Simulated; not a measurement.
**Settings and field gradients in InBi**

Cell: a Materials Project structure (computed, not necessarily an observed phase), atoms as given.

```yaml
crystal:
  lattice:
    - [4.91082, 0.00000, 0.00000]
    - [0.00000, 4.91082, 0.00000]
    - [0.00000, 0.00000, 5.22228]
  atoms:
    - { symbol: In, position: [0.50000, 0.50000, 0.00000] }
    - { symbol: In, position: [0.00000, 0.00000, 0.00000] }
    - { symbol: Bi, position: [0.50000, 0.00000, 0.36001] }
    - { symbol: Bi, position: [0.00000, 0.50000, 0.63999] }
```

Atom numbers follow the list; atoms alike are taken as one site, whose name carries the number of the first.

Reference run. Method: Kohn–Sham DFT, PBE, plane waves and PAW, scalar-relativistic, 420 eV cutoff, Γ-centred 6×6×6 k-points, Fermi–Dirac smearing 0.05 eV.

It gives V_zz (10²¹ V/m²) In -1.42 (η 0.00), Bi -1.02 (η 0.00). Each of these runs changes the input as listed (caps on SCF iterations aside):

A. scf.occupations: {method: fermi_dirac, width: 0.05} → {method: fermi_dirac, width: 5.0}
B. hamiltonian.pseudopotentials: {kind: paw} → {kind: paw_fr}; magnetization: not typed → {noncollinear: true, spin_orbit: true}; hamiltonian.dispersion: not typed → d4

(1) How does each run end, and how far do the gradients move?

Results:

(1) 

| run | In V_zz (η) | Bi V_zz (η) | largest change of a gradient tensor, all atoms | note |
| --- | --- | --- | --- | --- |
| A | 0.23 (0.00) | 0.11 (0.00) | 1.64 | converged |
| B | -0.74 (0.00) | -1.40 (0.00) | 0.68 | converged |

Run A moves them most, on In (V_zz from -1.42 to 0.23). Run A holds a smearing of electronvolts, so its numbers aren't properties of the crystal.

Run B changes hamiltonian.pseudopotentials, magnetization together, so the table can't tell their shares apart.

On the reference run: The largest force is 0.3 eV/Å, so the atoms aren't at the calculated equilibrium and relaxing them would move these values. With no gap above 0.1 eV, as in a metal, the gradients can converge slowly in k. Spin–orbit coupling is left out, which by the program's warning shifts gradients at and beside heavy atoms such as Bi by some per cent, and by up to a factor of two.

Run times: 3 timed runs behind this (inputs of 4 atoms) took 6.9 to 47 s of wall time each, on one thread of Intel Xeon 6975P-C (Granite Rapids). Launch command: `dft run input.yaml --threads 1 --pin off --max-ram 3072MiB --backend cpu --events-out ev --progress --plain --runs-dir out`. The hosts were shared with other jobs. The program was a development build.
